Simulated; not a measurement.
K2NaCrF6: do energies and stresses tell the same story?

Level of theory: DFT PBE+U, scalar-relativistic, plane waves, PAW.

Plane waves to 420 eV, a k mesh through Γ of 6×6×6 on the computed 10-atom cell and Gaussian smearing (0.02 eV); U_eff Cr 3.70 eV on the d shells (Löwdin-orthogonalised atomic orbitals); collinear spin from starting moments 0 0 0 2.67 0 0 0 0 0 0 μB.

Relaxed cell: Fm-3m, a = 8.426 Å, b = 8.426 Å, c = 8.426 Å, α = 90.00°, β = 90.00°, γ = 90.00°, 10 atoms in the primitive cell.

Energies at zero smearing and pressures from the stress tensor, at volumes with shape and atoms relaxed:
```
V (Å³/atom) E − E(first) (meV/atom) P (GPa)
     13.159                     0.00     7.51
     13.607                   -17.53     5.08
     14.056                   -28.76     3.06
     14.505                   -34.93     1.39
     14.953                   -36.85     0.01
     15.402                   -35.24    -1.13
     15.850                   -30.71    -2.07
     16.449                   -21.07    -3.06
```

Task: Check P = −dE/dV between neighbouring volumes, and get the bulk modulus from the pressures alone.

Result: With 1 eV/Å³ = 160.2 GPa:
| middle V (Å³/atom) | −ΔE/ΔV (GPa) | mean P (GPa) |
| --- | --- | --- |
| 13.383 | 6.259 | 6.295 |
| 13.832 | 4.014 | 4.067 |
| 14.280 | 2.202 | 2.225 |
| 14.729 | 0.685 | 0.700 |
| 15.178 | -0.572 | -0.560 |
| 15.626 | -1.620 | -1.597 |
| 16.150 | -2.582 | -2.563 |

The two differ by 0.05 GPa at most. The mean of two end pressures misses the average over a step by about ΔV² P″/12, up to 0.04 GPa here; with that taken off 0.02 GPa remains. Around V = 14.953 Å³/atom, the two neighbours give B = −V ΔP/ΔV = 14.953 × 2.52 / 0.897 = 42.0 GPa, against B0 = 41.6 GPa from the Birch–Murnaghan fit of the energies.

The state reached may not be the lowest one. The cell holds one magnetic atom, so it can only be ferromagnetic; an antiferromagnetic order may lie lower.

Only this magnetic start was tried.

Timing: 9 of the runs behind this (inputs of 10 atoms) took 61 s to 3.2 min of wall time each (median 83 s), on 2 threads (processor not recorded). Of these: PBE+U relaxation (7 runs), 61 to 86 s each; PBE+U cell relaxation, 3.2 min. Launch command: `dft run input.yaml --threads 2 --pin off --max-ram 5120MiB --backend cpu --events-out ev --progress --plain --runs-dir out`. Each time covers all that its run computed. The program was a development build.
